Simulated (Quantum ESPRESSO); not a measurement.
Crystal: SnAs.

```
Sn As
1.0
     0.00000    2.84050    2.84050
     2.84050    0.00000    2.84050
     2.84050    2.84050    0.00000
Sn As
1 1
Direct
  0.00000 0.00000 0.00000
  0.50000 0.50000 0.50000
```

Base run:

- Program: Quantum ESPRESSO 7.5
- Functional: r2SCAN
- Potentials or basis: SG15 PBE 1.2
- Cutoff: 952 eV
- Density cutoff: 3810 eV
- k mesh: 6 × 6 × 6
- Occupations: fermi-dirac, width 0.05 eV
- Spin: no spin polarisation

Its results: band gap on the k mesh none (metal or under the smearing width); pressure 2.5 GPa.

Task: The run is repeated on the same cell with these changes: functional from r2SCAN to PBE; k mesh from 6 × 6 × 6 to 5 × 5 × 5. What comes out?

Result: Band gap on the k mesh none (metal or under the smearing width); pressure 4.5 GPa.

Several settings changed at once, so the effect can't be laid on one alone.

Caveats: some runs use coarse meshes; the potentials were made for another functional, which shifts forces and pressure (some runs); spin-orbit coupling is left out, which moves the levels of the heavy elements (some runs).

Wall-clock times with 2 atoms in the input: PBE single point, 11 s on 2 MPI ranks of Arm Neoverse N1; r2SCAN band structure, 4.1 min on 2 MPI ranks of Arm Neoverse V2. The times give a sense of scale, and aren't a controlled comparison. The hosts were shared with other jobs.
